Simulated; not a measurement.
Space group Fm-3m (No. 225). a = 5.225 Å, b = 5.225 Å, c = 5.225 Å, α = 90.00°, β = 90.00°, γ = 90.00°
```
atom site symmetry x y z
  Zr    4a m-3m  0.0000  0.0000  0.0000
   S    4b m-3m  0.5000  0.0000  0.0000
```

Equation of state of this ZrS structure (not necessarily the ground state), with shape and atoms relaxed at each volume where symmetry leaves them free. It has no gap at any of these volumes. Level of theory: DFT r2SCAN, scalar-relativistic, plane waves, PAW.

Settings: cutoff 500 eV, Γ-centred mesh 14×14×14 on the computed 2-atom cell, Gaussian smearing of 0.10 eV; no spin polarisation.

```tsv
V (Å³/atom)	E − E(largest V) (meV/atom)	P (GPa)
16.760	5.40	9.89
17.295	-18.34	4.52
17.830	-25.55	-0.04
18.365	-18.73	-3.91
18.900	0.00	-7.19
```

Fit a third-order Birch–Murnaghan equation to E(V).

V0 = 17.82 Å³/atom, B0 = 140 GPa, B0' = 4.4.

Time and hardware: 5 of the runs behind this (inputs of 2 atoms) needed 7.7 to 30 s of wall time each (median 8.1 s), on one thread of Arm Neoverse V2. The hosts were shared, so the times are rough. The program was a development build.
